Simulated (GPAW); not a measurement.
Runs of GPAW 26.7.0 on CoPd3. The structure is cubic, space group Pm-3m (No. 221). The conventional cell has a = 3.850 Å, b = 3.850 Å, c = 3.850 Å, α = 90.00°, β = 90.00°, γ = 90.00°. Pd (site symmetry 4/mmm) has 8 Pd at 2.72 Å and 4 Co at 2.72 Å as nearest neighbours. Co (site symmetry m-3m) is surrounded by 12 Pd at 2.72 Å. The cell comes from a database or a generator and needn't be the stable form of this composition.

```csv
level,gap on the mesh (eV),pressure (GPa),moment (μB),relaxed volume (Å³/atom)
PBEsol+D3(BJ)+ATM,none,-0.1,2.93,13.44
PBEsol+D3(BJ),none,-0.1,2.89,13.32
PBEsol+D4,none,-0.1,2.96,13.55
PBEsol+D3,none,-0.1,(c),13.39
PBEsol,none,0.0,(a),(b)
```

Alike in all rows: task relaxation of cell and atoms; potentials or basis PAW data sets generated in the run's folder for this functional, pw; spin collinear, ferromagnetic start; cell relaxed; k mesh 5 × 5 × 5; cutoff (eV) 600; smearing fermi-dirac 0.05 eV.

**Question.** Fill in the values left out.

**Answer.** (a) 3.00; (b) 13.74; (c) 2.91.

Caveats: each step starts from the last one's moments, so a moment once lost doesn't come back; the real-space grid changes only in steps as the cell moves; pairwise dispersion overbinds metals, which lowers pressure and volume (some runs).

A k mesh can miss the band edges, and the runs leave out spin-orbit coupling on Pd.

A gap of «none» marks a metal or a gap under the smearing width.

Timing: 5 timed runs behind this (inputs of 4 atoms) needed 3.9 to 4.1 min of wall time each (median 4.1 min), on one thread of Arm Neoverse V1. Of these: PBEsol cell relaxation, 3.9 min; PBEsol+D3(BJ) cell relaxation, 4 min; PBEsol+D3 cell relaxation, 4.1 min; PBEsol+D4 cell relaxation, 4.1 min. This isn't a like-for-like benchmark. The hosts were shared with other jobs, which can slow a run.
